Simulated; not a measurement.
## Si: Hf on a Si site

These are results of an electronic-structure code, DFT PBE, scalar-relativistic, plane waves, PAW, not measurements. Run with 420 eV cutoff, 2×2×2 k-mesh, Gaussian smearing of 0.01 eV, collinear spin in charge +1, -1 alone.

Host crystal, relaxed:

```
Si
1.0
     0.00000    2.73505    2.73505
     2.73505    0.00000    2.73505
     2.73505    2.73505    0.00000
Si
2
Direct
  0.25000 0.25000 0.25000
  0.00000 0.00000 0.00000
```

Supercell of 16 atoms, rows in host cell vectors: 0 -2 2; 0 0 2; -2 0 2. Atoms relax at the host's cell, keeping the symmetry that the supercell leaves at the site. The cell is small, so energies carry finite-size errors of tenths of an eV. The host's Kohn–Sham gap is 0.61 eV. Atoms are taken from and returned to the elements' standard states. Charged cells are corrected for image charges with the computed static dielectric tensor (mean 13.0) and aligned with the host's potential at far atoms (alignment terms reach 0.89 eV). No band-filling term is added, and the Fermi level counts from the host's valence band top.

Spin-orbit coupling is left out, which matters for the bands and energies of heavy elements.

Defect: Hf on a Si site at (0.250, 0.250, 0.250) of the host cell.

Q: What is the formation energy of the neutral defect?

A: 2.29 eV.

Q: Does the neutral defect carry a moment, and how do its surroundings relax?

A: The neutral run had no spin polarisation, so a moment wasn't tested. The nearest neighbours before are 4 Si at 2.37 Å; after relaxation the atoms near the site are 4 Si at 2.54 Å; the largest move is 0.17 Å.

Q: Charges +1, 0, -1 were computed. Which is stable where in the gap?

A: Among the charges computed the stable one is 0 at the valence band top and stays so across the gap. In charge +1, -1 the extra carrier would gain by moving to a band edge of the host, so it isn't bound in the gap. In charge +1, -1 the cell has partly filled bands: a level of the defect may be part filled, the carrier may sit in the host's bands, or levels may cross between the k points, so transitions that involve it are doubtful. Levels between neighbouring charges: (+1/0) -0.01 eV, (0/-1) 0.73 eV.

Run times: 6 of the runs behind this (inputs of 2 to 16 atoms) needed 0.76 to 16 s of wall time each (median 7.5 s), on 1 to 4 threads of Arm Neoverse V1 or Arm Neoverse V2 (where recorded). Among them: PBE single point, 0.76 s on 4 threads; PBE relaxation (3 runs), 5.4 to 11 s each on 4 threads. This isn't a like-for-like benchmark. Some machines were shared with other jobs. The program was a development build.
